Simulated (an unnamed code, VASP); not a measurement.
## W2C: VASP beside the unnamed code

The input INCAR:

```
PREC = Accurate ; ENCUT = 600
EDIFF = 1E-6 ; ISMEAR = -1
SIGMA = 0.05 ; LREAL = F
LASPH = T ; NELM = 60
ALGO = Fast ; ISIF = 3
LWAVE = F ; LCHARG = F
LNONCOLLINEAR = T ; MAGMOM = 0 0 0 0 0 0 0 0 0
LORBIT = 11 ; LSORBIT = T
GGA_COMPAT = F ; LMAXMIX = 4
GGA = PE ; IBRION = 2
NSW = 60 ; EDIFFG = -0.01
```

KPOINTS

```
Automatic mesh
0
Gamma
  7 7 5
```

POSCAR

```
W2C
1.0
    3.0700456420      0.0000000000      0.0000000000
   -1.5350228210      2.6587375167      0.0000000000
    0.0000000000      0.0000000000      4.6784280000
W C
2 1
Direct
    0.6666666667      0.3333333333      0.2536690000
    0.3333333333      0.6666666667      0.7463310000
    0.0000000000      0.0000000000      0.0000000000
```

File input.yaml:

```yaml
crystal:
  lattice:
    - [3.070045642, 0.0, 0.0]
    - [-1.535022821, 2.6587375167, 0.0]
    - [0.0, 0.0, 4.678428]
  atoms:
    - { symbol: W, position: [0.6666666667, 0.3333333333, 0.253669] }
    - { symbol: W, position: [0.3333333333, 0.6666666667, 0.746331] }
    - { symbol: C, position: [0.0, 0.0, 0.0] }
hamiltonian:
  xc: pbe
  pseudopotentials: { kind: paw_fr }
magnetization:
  noncollinear: true
  spin_orbit: true
kpoints:
  mp_grid: { grid: [7, 7, 5] }
scf:
  occupations: { method: fermi_dirac, width: 0.05 }
output:
  forces: true
  stress: true
  eigenvalues: true
relax:
  f_tol: 0.01
  max_steps: 40
  cell: { stress_tol: 0.05 }
```

The cell comes from a database or a generator and needn't be the stable form of this composition.

Alike in both runs: task relaxation of cell and atoms; functional PBE; k mesh 7 × 7 × 5; occupations fermi-dirac, width 0.05 eV; spin-orbit coupling, no magnetisation.

|  | VASP | unnamed code |
| --- | --- | --- |
| version | VASP 6.6.1 | unnamed code |
| potentials or method | VASP PAW PBE potentials, release 64 (W_sv, C) | unnamed-code PAW |
| plane-wave cutoff (eV) | 600 | 420 |
| valence electrons in the cell | 32 | 32 |

The unnamed code gave:

```
gap on the k mesh at the Fermi level, each at its own relaxed structure (eV) : none
relaxed volume (Å³/atom)                                                     : 12.64
relaxed cell length with the largest relative difference (Å)                 : 3.064
```

**Question.** Estimate VASP's values.

**Answer.** gap on the k mesh at the Fermi level, each at its own relaxed structure (eV): none; relaxed volume (Å³/atom): 12.70; relaxed cell length with the largest relative difference (Å): 3.070.

A gap of «none» marks a metal or a gap that the smearing closes.

Caveats: the plane-wave basis is chosen anew once the cell has moved, so the energies of steps on either side of that aren't comparable (unnamed code).

Time and hardware:

- unnamed code: 26 s of wall time on 2 threads of an Arm Neoverse V1, started by `dft run input.yaml --threads 2 --pin off --max-ram 5632MiB --backend cpu --events-out ev --progress --plain --runs-dir out`.

Each time is that of a single run on a host shared with other jobs, which can slow it. The unnamed code's time covers its whole relaxation, of 6 steps. The unnamed code was a development build. These times show the scale of the cost.
